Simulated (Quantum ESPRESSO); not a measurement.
The system is CuO.

```
CELL_PARAMETERS angstrom
2.34465 -1.71340 0.00000
2.34465 1.71340 0.00000
-0.86055 0.00000 5.05944
ATOMIC_POSITIONS crystal
Cu 0.00320 0.49680 0.00000
Cu 0.49680 0.00320 0.50000
O 0.57140 0.40560 0.25370
O 0.40560 0.57140 0.75370
```

Below is the output of Quantum ESPRESSO 7.5 for this cell. Logs are shortened: lines on timing, memory, paths and dates and some standing lists are left out, and cuts for length are marked.

```text
This program is part of the open-source Quantum ESPRESSO suite
     for quantum simulation of materials; please cite
[... 6 lines left out ...]
     using ibrav=0 with symmetry is DISCOURAGED, use correct ibrav instead

     Subspace diagonalization in iterative solution of the eigenvalue problem:
     a serial algorithm will be used

     --------------------
     sticks:   dense  smooth     PW     G-vecs:    dense   smooth      PW
     Min         402     402    114                15301    15301    2383
     Max         403     403    115                15304    15304    2384
     Sum         805     805    229                30605    30605    4767

     Using Slab Decomposition

     bravais-lattice index     =            0
     lattice parameter (alat)  =       5.4877  a.u.
     unit-cell volume          =     274.3252 (a.u.)^3
     number of atoms/cell      =            4
     number of atomic types    =            2
     number of electrons       =        50.00
     number of Kohn-Sham states=           34
     kinetic-energy cutoff     =      88.0000  Ry
     charge density cutoff     =     352.0000  Ry
     scf convergence threshold =      8.0E-10
     mixing beta               =       0.5000
     number of iterations used =            8  plain     mixing
     Exchange-correlation= PBE
                           (   1   4   3   4   0   0   0)

     celldm(1)=   5.487734  celldm(2)=   0.000000  celldm(3)=   0.000000
     celldm(4)=   0.000000  celldm(5)=   0.000000  celldm(6)=   0.000000

     crystal axes: (cart. coord. in units of alat)
               a(1) = (   0.807391  -0.590017   0.000000 )
               a(2) = (   0.807391   0.590017   0.000000 )
               a(3) = (  -0.296334   0.000000   1.742241 )

     reciprocal axes: (cart. coord. in units 2 pi/alat)
               b(1) = (  0.619279 -0.847433  0.105332 )
               b(2) = (  0.619279  0.847433  0.105332 )
               b(3) = ( -0.000000  0.000000  0.573973 )

     PseudoPot. # 1 for Cu read from file:
     Cu_ONCV_PBE-1.2.upf
     Pseudo is Norm-conserving, Zval = 19.0
     Generated using ONCVPSP code by D. R. Hamann
     Using radial grid of  602 points,  6 beta functions with:
                l(1) =   0
                l(2) =   0
                l(3) =   1
                l(4) =   1
                l(5) =   2
                l(6) =   2

[... 134 lines left out ...]
    28.6120  29.6974

          k = 0.2064 0.2825-0.2519 (  3818 PWs)   bands (ev):

   -99.9013 -99.9011 -57.4678 -57.4584 -57.4290 -57.4281 -56.9841 -56.9768
    -6.3855  -6.2012   5.7692   6.2703   7.1336   7.2761   7.7588   9.0148
     9.7694  10.0499  10.3485  10.4005  10.5932  10.6975  11.0579  11.1106
    11.9591  13.1625  17.7666  18.5424  21.9920  22.0608  25.0628  26.3976
    28.3906  29.5352

          k = 0.4129-0.0000 0.0702 (  3824 PWs)   bands (ev):

   -99.9009 -99.9005 -57.4688 -57.4657 -57.4320 -57.4255 -56.9840 -56.9819
    -6.3731  -5.7525   5.9771   6.0461   7.1376   7.2688   7.3963   8.7694
     9.8549  10.1914  10.3406  10.3888  10.6729  10.7130  10.8877  11.3569
    11.8645  13.2912  16.8300  19.2275  21.8396  22.3535  24.4519  26.8022
    27.1776  27.9204

          k = 0.4129-0.0000-0.2168 (  3845 PWs)   bands (ev):

   -99.9008 -99.9006 -57.4681 -57.4664 -57.4290 -57.4285 -56.9835 -56.9824
    -6.1430  -6.0080   6.0104   6.1989   7.0010   7.4121   7.8739   8.1917
     9.8858  10.1465  10.2448  10.4279  10.7739  10.9354  11.0248  11.0648
    11.8585  12.5460  18.0329  18.1376  21.9399  23.1819  25.3621  26.5847
    27.0656  28.6304

          k =-0.0000-0.5650-0.0000 (  3802 PWs)   bands (ev):

   -99.9007 -99.9006 -57.4690 -57.4659 -57.4299 -57.4275 -56.9844 -56.9824
    -6.2363  -5.6915   5.9783   6.1936   6.4238   7.0479   7.5042   8.2172
    10.1601  10.2652  10.3730  10.4670  10.6542  10.8817  11.0365  11.2962
    11.4679  13.3657  18.3426  19.2273  20.9883  22.3304  22.6854  25.9537
    26.1182  28.9412

          k =-0.0000-0.5650-0.2870 (  3828 PWs)   bands (ev):

   -99.9007 -99.9007 -57.4676 -57.4676 -57.4287 -57.4287 -56.9834 -56.9834
    -5.9752  -5.9752   6.3970   6.3970   6.5838   6.5838   7.6582   7.6582
    10.1903  10.1903  10.3603  10.3603  10.8601  10.8601  11.1768  11.1768
    12.2862  12.2862  18.6231  18.6231  21.8526  21.8526  24.8487  24.8487
    27.4814  27.4814

     the Fermi energy is    12.5708 ev

!    total energy              =    -794.18120984 Ry
     estimated scf accuracy    <          7.8E-10 Ry
     smearing contrib. (-TS)   =      -0.00165048 Ry
     internal energy E=F+TS    =    -794.17955935 Ry

     The total energy is F=E-TS. E is the sum of the following terms:
     one-electron contribution =    -475.61410806 Ry
     hartree contribution      =     261.72675581 Ry
     xc contribution           =     -83.67388584 Ry
     ewald contribution        =    -496.61832127 Ry

     convergence has been achieved in   9 iterations

     Forces acting on atoms (cartesian axes, Ry/au):

     atom    1 type  1   force =    -0.02608019    0.01502869    0.00843329
     atom    2 type  1   force =    -0.02608019   -0.01502869    0.00843329
     atom    3 type  2   force =     0.02608019    0.01658759   -0.00843329
     atom    4 type  2   force =     0.02608019   -0.01658759   -0.00843329

     Total force =     0.063302     Total SCF correction =     0.000034

     Computing stress (Cartesian axis) and pressure

          total   stress  (Ry/bohr**3)                   (kbar)     P=       55.90
   0.00037509  -0.00000000  -0.00005134           55.18       -0.00       -7.55
   0.00000000   0.00051059  -0.00000000            0.00       75.11       -0.00
  -0.00005134  -0.00000000   0.00025433           -7.55       -0.00       37.41

=------------------------------------------------------------------------------=
   JOB DONE.
=------------------------------------------------------------------------------=
```

Q: What input gives this log?

A: Single point with PBE, no spin polarisation. The files as run (others can give the same):

pw.in
```
&CONTROL
  calculation = 'scf'
  prefix = 'pwscf'
  outdir = './tmp'
  pseudo_dir = './pseudo'
  tprnfor = .true.
  tstress = .true.
  disk_io = 'nowf'
/
&SYSTEM
  ibrav = 0
  nat = 4
  ntyp = 2
  ecutwfc = 88
  nbnd = 34
  occupations = 'smearing'
  smearing = 'fd'
  degauss = 0.00367493
/
&ELECTRONS
  conv_thr = 8d-10
  electron_maxstep = 120
  mixing_beta = 0.5
/
ATOMIC_SPECIES
Cu    63.5460 Cu_ONCV_PBE-1.2.upf
O     15.9990 O_ONCV_PBE-1.2.upf
CELL_PARAMETERS angstrom
   2.3446497600   -1.7133998200    0.0000000000
   2.3446497600    1.7133998200    0.0000000000
  -0.8605499100    0.0000000000    5.0594394800
ATOMIC_POSITIONS crystal
Cu     0.0032000000    0.4968000000    0.0000000000
Cu     0.4968000000    0.0032000000    0.5000000000
O      0.5714000000    0.4056000000    0.2537000000
O      0.4056000000    0.5714000000    0.7537000000
K_POINTS automatic
3 3 2 0 0 0
```

Potentials or basis: SG15 PBE 1.2.
Launch:
```console
$ OMP_NUM_THREADS=1 mpirun -n 2 pw.x -in pw.in > pw.out
```

Caveat: the k mesh is coarse (spacing up to 0.76 Å⁻¹), so the values aren't converged; the run has no spin polarisation; semilocal functionals often make such compounds metallic where correlation or magnetic order opens a gap, which also shifts bond lengths.

The PBE single point behind this (4 atoms in its input) took 9.3 s of wall time on 2 MPI ranks of Arm Neoverse V2. The host was shared with other jobs.
